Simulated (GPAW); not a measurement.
## FeSi2 (Linzhiite): single point with PBE

FeSi2 (Linzhiite):

```
CELL_PARAMETERS angstrom
2.68400 0.00000 0.00000
0.00000 2.68400 0.00000
0.00000 0.00000 5.12800
ATOMIC_POSITIONS crystal
Fe 0.00000 0.00000 0.00000
Si 0.50000 0.50000 0.73000
Si 0.50000 0.50000 0.27000
```

| Property | Result |
| --- | --- |
| Program | GPAW 26.7.0 |
| Task | single point |
| Functional | PBE |
| Potentials or basis | GPAW PAW data sets (gpaw-data 1.2.1) |
| Cutoff | 600 eV |
| Basis | pw |
| k mesh | 10 × 10 × 5 |
| Occupations | fermi-dirac, width 0.05 eV |
| Spin | collinear spin, ferromagnetic start |
| Starting moments | [4.5, 0.0, 0.0] μB |

The pressure is 5.8 GPa and the largest force is 0.602 eV/Å. The band gap on the k mesh is none (metal or under the smearing width) and the net moment is 0.08 μB per cell. The site moments are Fe +0.09; Si -0.00 μB.

Forces on the atoms (eV/Å):
```
Fe   0.000  0.000  0.000
Si   0.000  0.000 -0.602
Si   0.000  0.000  0.602
```

Stress tensor (GPa, compression positive):
```
6.57 0.00 0.00
0.00 6.57 0.00
0.00 0.00 4.15
```

Levels at points of the mesh, in eV from the Fermi level:
Spin up:
| k point | band 5 | band 6 | band 7 | band 8 | band 9 | band 10 | band 11 | band 12 |
| --- | --- | --- | --- | --- | --- | --- | --- | --- |
| (0.00, 0.00, 0.00) | -1.70 | -1.55 | -1.55 | -0.70 | 4.54 | 4.54 | 6.43 | 7.14 |
| (0.50, 0.00, 0.00) | -3.90 | -3.23 | -2.15 | -1.13 | 0.06 | 1.41 | 2.27 | 7.87 |
| (0.50, 0.50, 0.00) | -4.51 | -3.25 | -2.28 | 0.07 | 0.38 | 2.59 | 2.96 | 2.96 |
Spin down:
```
           k point  band 5  band 6  band 7  band 8  band 9  band 10  band 11  band 12
(0.00, 0.00, 0.00)   -1.63   -1.50   -1.50   -0.65    4.54     4.54     6.43     7.17
(0.50, 0.00, 0.00)   -3.90   -3.14   -2.11   -1.07    0.18     1.46     2.35     7.86
(0.50, 0.50, 0.00)   -4.51   -3.25   -2.23    0.28    0.37     2.64     2.98     2.98
```

Run time: 67 s on 1 thread of Arm Neoverse V2, on a shared host, peak memory 0.22 GiB.

Caveat: the moment fell far below its start of 4.5 μB, so a state of higher moment may lie lower in energy.
